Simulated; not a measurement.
**Field gradients against strain in CaGaSiH**

```xyz
4
Lattice="4.0911 0.0000 0.0000 -2.0456 3.5430 0.0000 0.0000 0.0000 4.7628" Properties=species:S:1:pos:R:3 pbc="T T T"
Ca    0.0000    2.3620    0.0000
Ga    0.0000    0.0000    2.6519
Si    2.0456    1.1810    2.0656
H     0.0000    0.0000    4.4056
```

Atoms are numbered in the order listed.

The cell is COD entry 4124017, as deposited and not checked against the literature; nothing was relaxed.

Method: DFT, PBEsol, all-electron PAW with datasets made for the crystal, scalar-relativistic.

The runs use a Γ-centred 8×8×6 k mesh, Fermi–Dirac smearing of 0.02 eV, cutoff 360 eV (chosen by the program for this cell), no spin polarisation.

The cell is scaled evenly. Fractional coordinates are held (clamped ions).

The columns are Cartesian components of the electric field gradient at the nuclei, in 10²¹ V/m².

Only quantities that a quadratic follows smoothly over the whole series are listed; rougher ones are left out.

```
ln(V/Vcell)  Vzz at Ga2  Vzz at Si3
    -0.0619        6.44       -1.77
    -0.0202        6.23       -1.90
    -0.0101        6.18       -1.94
     0.0000        6.13       -1.97
```

Question: Fit the series and give the gradient–strain slopes.

Answer: Least-squares fits y = p0 + p1 x + p2 x² to the rows give Vzz at Ga2: p1 = -4.92, p2 = 1.3; Vzz at Si3: p1 = -3.51, p2 = -4.1. The slopes p1 are in 10²¹ V/m² per unit strain, for clamped ions.

Question: One run, at ln(V/Vcell) = -0.0408, is withheld. Predict its row.

Answer: The fits give 6.33, -1.84; the run gave 6.33, -1.84.

Time and hardware: 5 timed runs behind this (inputs of 4 atoms) took 15 to 46 s of wall time each (median 23 s), on one thread of Arm Neoverse V2 or Intel Xeon Platinum 8488C (Sapphire Rapids). Launch command: `dft run input.yaml --threads 1 --pin off --max-ram 4096MiB --backend cpu --events-out ev --progress --plain --runs-dir out`. The hosts were shared with other jobs. The program was a development build.
